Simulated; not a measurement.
Geometry optimisation: input, command and trajectory.

```yaml
crystal:
  lattice:
    - [1.3846350788, 0.7994194355, 5.349834149]
    - [-1.3846350788, 0.7994194355, 5.349834149]
    - [0.0, -1.598838871, 5.349834149]
  atoms:
    - { symbol: Li, position: [0.5, 0.5, 0.5] }
    - { symbol: Mo, position: [0.0, 0.0, 0.0], spin: 0.07 }
    - { symbol: O, position: [0.24639321, 0.24639321, 0.24639321], spin: 0.01 }
    - { symbol: O, position: [0.75360679, 0.75360679, 0.75360679], spin: 0.01 }
basis:
  ecutwfc: 420
kpoints:
  mp_grid: { grid: [6, 6, 6] }
hamiltonian:
  xc: pbe
scf:
  occupations: { method: gaussian, width: 0.1 }
  lower_state_search: "off"
output:
  forces: true
  stress: true
  eigenvalues: true
  populations: true
magnetization:
  spin_polarized: true
relax:
  adjacent_minimum: "off"
  f_tol: 0.04
  max_steps: 70
  cell: { stress_tol: 0.4 }
```

```bash
dft run input.yaml --threads 1 --pin off --max-ram 2560MiB --backend cpu --events-out ev --progress --plain --runs-dir out
```

Theory: DFT PBE, scalar-relativistic, plane waves, PAW.

Of 4 frames 4 are shown, positions in Å and forces in eV/Å; the SCF threshold varies from step to step. Steps run on the plane waves of an earlier cell, with a Pulay correction in the pressure. The basis is chosen afresh for the last frame, the zero of the energies, and at times for earlier ones too; energy and pressure can step there, also at an unchanged geometry. Where two frames share a geometry here, they differ by under 2 meV/atom and 0.3 GPa.

```xyz
4
Lattice="1.3846 0.7994 5.3498 -1.3846 0.7994 5.3498 0.0000 -1.5988 5.3498" Properties=species:S:1:pos:R:3:forces:R:3 pbc="T T T" step=1 free_energy_over_end_meV_per_atom=2.91 pressure_GPa=4.57
Li    0.0000    0.0000    8.0248    0.0000    0.0000    0.0000
Mo    0.0000    0.0000    0.0000    0.0000    0.0000    0.0000
O     0.0000    0.0000    3.9545    0.0000    0.0000   -0.0854
O     0.0000    0.0000   12.0950    0.0000    0.0000    0.0854
4
Lattice="1.3922 0.8038 5.3775 -1.3922 0.8038 5.3775 0.0000 -1.6076 5.3775" Properties=species:S:1:pos:R:3:forces:R:3 pbc="T T T" step=2 free_energy_over_end_meV_per_atom=1.13 pressure_GPa=0.80
Li    0.0000    0.0000    8.0663    0.0000    0.0000    0.0000
Mo    0.0000    0.0000    0.0000    0.0000    0.0000    0.0000
O     0.0000    0.0000    3.9769    0.0000    0.0000    0.0784
O     0.0000    0.0000   12.1558    0.0000    0.0000   -0.0784
4
Lattice="1.3929 0.8042 5.4086 -1.3929 0.8042 5.4086 0.0000 -1.6084 5.4086" Properties=species:S:1:pos:R:3:forces:R:3 pbc="T T T" step=3 free_energy_over_end_meV_per_atom=0.97 pressure_GPa=0.01
Li    0.0000    0.0000    8.1130    0.0000    0.0000    0.0000
Mo    0.0000    0.0000    0.0000    0.0000    0.0000    0.0000
O     0.0000    0.0000    4.0079    0.0000    0.0000    0.0226
O     0.0000    0.0000   12.2180    0.0000    0.0000   -0.0226
4
Lattice="1.3929 0.8042 5.4086 -1.3929 0.8042 5.4086 0.0000 -1.6084 5.4086" Properties=species:S:1:pos:R:3:forces:R:3 pbc="T T T" step=4 free_energy_over_end_meV_per_atom=0.00 pressure_GPa=0.19
Li    0.0000    0.0000    8.1130    0.0000    0.0000    0.0000
Mo    0.0000    0.0000    0.0000    0.0000    0.0000    0.0000
O     0.0000    0.0000    4.0079    0.0000    0.0000    0.0226
O     0.0000    0.0000   12.2180    0.0000    0.0000   -0.0226
```

It took 20 s on 1 thread of Arm Neoverse V2 (shared host), peak memory 0.32 GiB.

The k mesh is coarse.